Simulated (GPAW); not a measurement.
# GaP (P6_3mc) in GPAW: a series of runs, part 2 of 2

GPAW 26.7.0. The steps go on from the part before.

### Step 3. Band structure, PBE

run.py

```python
from ase.dft.bandgap import bandgap
from ase.io import read, write
from ase.units import GPa
from gpaw import GPAW, PW, setup_paths

setup_paths.insert(0, '.')

atoms = read('GaP.cif')

calc = GPAW(mode=PW(600),
            xc='PBE',
            kpts={'size': (6, 6, 3), 'gamma': True},
            occupations={'name': 'fermi-dirac', 'width': 0.05},
            nbands=18,
            convergence={'density': 1e-05, 'energy': 1e-05},
            maxiter=150,
            txt='gpaw.txt')
atoms.calc = calc
energy = atoms.get_potential_energy()
forces = atoms.get_forces()
stress = atoms.get_stress()
calc.write('gs.gpw')
write('result.traj', atoms)
print(f'Energy: {energy:.6f} eV')
print('Forces (eV/A):')
print(forces.round(4))
print('Stress (GPa):', (stress / GPa).round(3))
print('Fermi level:', round(calc.get_fermi_level(), 4), 'eV')
print(f'Gap: {bandgap(calc)[0]:.4f} eV, direct: {bandgap(calc, direct=True)[0]:.4f} eV')

path = atoms.cell.bandpath('GMKGALHA,LM,KH', npoints=80, eps=1e-4)
bs_calc = calc.fixed_density(kpts=path, symmetry='off', nbands=33,
                             convergence={'bands': 'CBM+6.0', 'eigenstates': 1e-6}, txt='bands.txt')
bs = bs_calc.band_structure()
bs.write('bs.json')
print(f'Gap on the path: {bandgap(bs_calc)[0]:.4f} eV')
```

GaP.cif

```cif
data_GaP
_cell_length_a 3.84171888
_cell_length_b 3.84171888
_cell_length_c 6.33293273
_cell_angle_alpha 90.00000000
_cell_angle_beta 90.00000000
_cell_angle_gamma 120.00000000
_space_group_name_H-M_alt 'P1'
_space_group_name_Hall 'P 1'
_space_group_IT_number 1
loop_
_space_group_symop_operation_xyz
'x,y,z'
loop_
_atom_site_label
_atom_site_type_symbol
_atom_site_symmetry_multiplicity
_atom_site_Wyckoff_symbol
_atom_site_fract_x
_atom_site_fract_y
_atom_site_fract_z
_atom_site_occupancy
Ga1 Ga 1 a 0.3333333333 0.6666666667 0.0000544900 1
Ga2 Ga 1 a 0.6666666667 0.3333333333 0.5000544900 1
P1 P 1 a 0.3333333333 0.6666666667 0.3739455100 1
P2 P 1 a 0.6666666667 0.3333333333 0.8739455100 1
```

Potentials or basis: PAW data sets generated in the run's folder for this functional, pw.

The run is started by

```console
$ gpaw-setup -f PBE Ga P
$ OMP_NUM_THREADS=1 python run.py
```

Results (log left out):

| Property | Result |
| --- | --- |
| Free energy | -18.0183 eV |
| Pressure | 4.6 GPa |
| Largest force | 0.015 eV/Å |
| Band gap on the k mesh | 1.41 eV, direct |
| Band gap along the path | 1.41 eV, direct |

Forces on the atoms (eV/Å):
```
Ga   0.000  0.000  0.015
Ga   0.000  0.000  0.015
P    0.000  0.000 -0.015
P    0.000  0.000 -0.015
```

Stress tensor (GPa, compression positive):
```
4.61 0.00 0.00
0.00 4.61 0.00
0.00 0.00 4.47
```

Levels at the corners of the path, in eV from the valence-band top:
| point | band 4 | band 5 | band 6 | band 7 | band 8 | band 9 | band 10 | band 11 | band 12 | band 13 |
| --- | --- | --- | --- | --- | --- | --- | --- | --- | --- | --- |
| Γ | -1.24 | -1.24 | -0.18 | 0.00 | 0.00 | 1.41 | 1.91 | 3.69 | 3.69 | 4.06 |
| M | -5.66 | -4.19 | -2.74 | -2.48 | -1.20 | 1.55 | 2.92 | 3.83 | 4.66 | 5.89 |
| K | -6.10 | -4.68 | -3.12 | -3.12 | -2.88 | 2.23 | 5.03 | 5.03 | 6.85 | 6.93 |
| Γ | -1.24 | -1.24 | -0.18 | 0.00 | 0.00 | 1.41 | 1.91 | 3.69 | 3.69 | 4.06 |
| A | -4.03 | -0.70 | -0.70 | -0.70 | -0.70 | 2.19 | 2.19 | 4.45 | 4.45 | 4.45 |
| L | -6.69 | -2.17 | -2.17 | -2.10 | -2.10 | 1.72 | 1.72 | 3.06 | 3.06 | 6.97 |
| H | -6.66 | -3.96 | -3.96 | -1.74 | -1.74 | 2.51 | 2.51 | 4.84 | 4.84 | 6.40 |
| A | -4.03 | -0.70 | -0.70 | -0.70 | -0.70 | 2.19 | 2.19 | 4.45 | 4.45 | 4.45 |
| L | -6.69 | -2.17 | -2.17 | -2.10 | -2.10 | 1.72 | 1.72 | 3.06 | 3.06 | 6.97 |
| M | -5.66 | -4.19 | -2.74 | -2.48 | -1.20 | 1.55 | 2.92 | 3.83 | 4.66 | 5.89 |
| K | -6.10 | -4.68 | -3.12 | -3.12 | -2.88 | 2.23 | 5.03 | 5.03 | 6.85 | 6.93 |
| H | -6.66 | -3.96 | -3.96 | -1.74 | -1.74 | 2.51 | 2.51 | 4.84 | 4.84 | 6.40 |

 As with any semilocal functional, this PBE gap is likely too small.

### Step 4. Band structure, r4SCAN, spin-orbit coupling, no magnetisation

Edit run.py of step 3 so:

```diff
@@ -1,12 +1,21 @@
+import numpy as np
+from ase import Atoms
 from ase.dft.bandgap import bandgap
-from ase.io import read, write
+from ase.io import write
 from ase.units import GPa
-from gpaw import GPAW, PW, setup_paths
+from gpaw import GPAW, PW
+from gpaw.spinorbit import soc_eigenstates
 
-setup_paths.insert(0, '.')
-
-atoms = read('GaP.cif')
+atoms = Atoms(['Ga', 'Ga', 'P', 'P'],
+              cell=[[3.8417188846, 0.0, 0.0],
+                    [-1.9208594423, 3.3270261483, 0.0],
+                    [0.0, 0.0, 6.33293273]],
+              scaled_positions=[[0.3333333333, 0.6666666667, 0.00005449],
+                                [0.6666666667, 0.3333333333, 0.50005449],
+                                [0.3333333333, 0.6666666667, 0.37394551],
+                                [0.6666666667, 0.3333333333, 0.87394551]],
+              pbc=True)
 
 calc = GPAW(mode=PW(600),
-            xc='PBE',
+            xc='MGGA_X_R4SCAN+MGGA_C_R2SCAN',
             kpts={'size': (6, 6, 3), 'gamma': True},
@@ -30,3 +39,3 @@
 
-path = atoms.cell.bandpath('GMKGALHA,LM,KH', npoints=80, eps=1e-4)
+path = atoms.cell.bandpath('GMKGALHA,LM,KH', npoints=100, eps=1e-4)
 bs_calc = calc.fixed_density(kpts=path, symmetry='off', nbands=33,
@@ -36 +45,7 @@
 print(f'Gap on the path: {bandgap(bs_calc)[0]:.4f} eV')
+
+soc = soc_eigenstates(bs_calc, theta=0, phi=0, ignore_xc_potential=True)
+np.savetxt('soc_bands.dat', soc.eigenvalues(), fmt='%.4f')
+mesh = soc_eigenstates('gs.gpw', theta=0, phi=0, ignore_xc_potential=True)
+np.savetxt('soc_mesh.dat', mesh.eigenvalues(), fmt='%.4f')
+print('Fermi level with spin-orbit coupling:', round(mesh.fermi_level, 4), 'eV')
```

Potentials or basis: GPAW PAW data sets (gpaw-data 1.2.1), pw.

The run is started by

```console
$ OMP_NUM_THREADS=1 python run.py
```

It converged, with:

```yaml
Free_energy: -45.1399 eV
Pressure: 1.1 GPa
Band_gap_on_the_k_mesh: 1.71 eV, direct
Band_gap_along_the_path: 1.71 eV, direct
```

Stress tensor (GPa, compression positive):
```
1.08 0.00 0.00
0.00 1.08 0.00
0.00 0.00 0.98
```

Levels at the corners of the path, in eV from the valence-band top:
```tsv
point	band 13	band 14	band 15	band 16	band 17	band 18	band 19	band 20
Γ	-0.05	-0.05	0.00	0.00	1.71	1.71	2.33	2.33
M	-2.57	-2.57	-1.29	-1.29	1.75	1.75	3.23	3.23
K	-3.25	-3.24	-3.02	-3.02	2.40	2.40	5.39	5.44
Γ	-0.05	-0.05	0.00	0.00	1.71	1.71	2.33	2.33
A	-0.74	-0.74	-0.74	-0.74	2.51	2.51	2.51	2.51
L	-2.22	-2.22	-2.22	-2.22	1.95	1.95	1.95	1.95
H	-1.84	-1.84	-1.83	-1.83	2.78	2.78	2.79	2.79
A	-0.74	-0.74	-0.74	-0.74	2.51	2.51	2.51	2.51
L	-2.22	-2.22	-2.22	-2.22	1.95	1.95	1.95	1.95
M	-2.57	-2.57	-1.29	-1.29	1.75	1.75	3.23	3.23
K	-3.25	-3.24	-3.02	-3.02	2.40	2.40	5.39	5.44
H	-1.84	-1.84	-1.83	-1.83	2.78	2.78	2.79	2.79
```

Caveat: the forces don't sum to zero, a sign of grid noise; spin-orbit coupling was added after a scalar SCF, so levels and gaps hold it while energy, forces, pressure and moments don't; this program's spin-orbit splittings come out too wide for heavy elements; the PAW data sets were made with another functional, which shifts forces and pressure a little.

### Step 5. The runs side by side

| level | potentials or basis | spin | band points | spin axis theta (degrees) | spin axis phi (degrees) | gap on the mesh (eV) | pressure (GPa) | largest force (eV/Å) |
| --- | --- | --- | --- | --- | --- | --- | --- | --- |
| TASK | GPAW PAW data sets (gpaw-data 1.2.1), pw | SOC, no magnetisation | 80 | 90 | 0 | 2.30 | 5.7 | 0.02 |
| PBE | PAW data sets generated in the run's folder for this functional, pw | off | 80 | - | - | 1.41 | 4.6 | 0.01 |
| r4SCAN | GPAW PAW data sets (gpaw-data 1.2.1), pw | SOC, no magnetisation | 100 | 0 | 0 | 1.71 | 1.1 | - |

Alike in all rows: task band structure; cell as given; k mesh 6 × 6 × 3; cutoff (eV) 600; smearing fermi-dirac 0.05 eV.

Caveats: spin-orbit coupling was added after a scalar SCF, so levels and gaps hold it while energy, forces, pressure and moments don't (some runs); this program's spin-orbit splittings come out too wide for heavy elements (some runs); the PAW data sets were made with another functional, which shifts forces and pressure a little (some runs); the forces don't sum to zero, a sign of grid noise (some runs).

Total energies depend on the potentials used, so only differences within one code and one set of settings carry meaning.
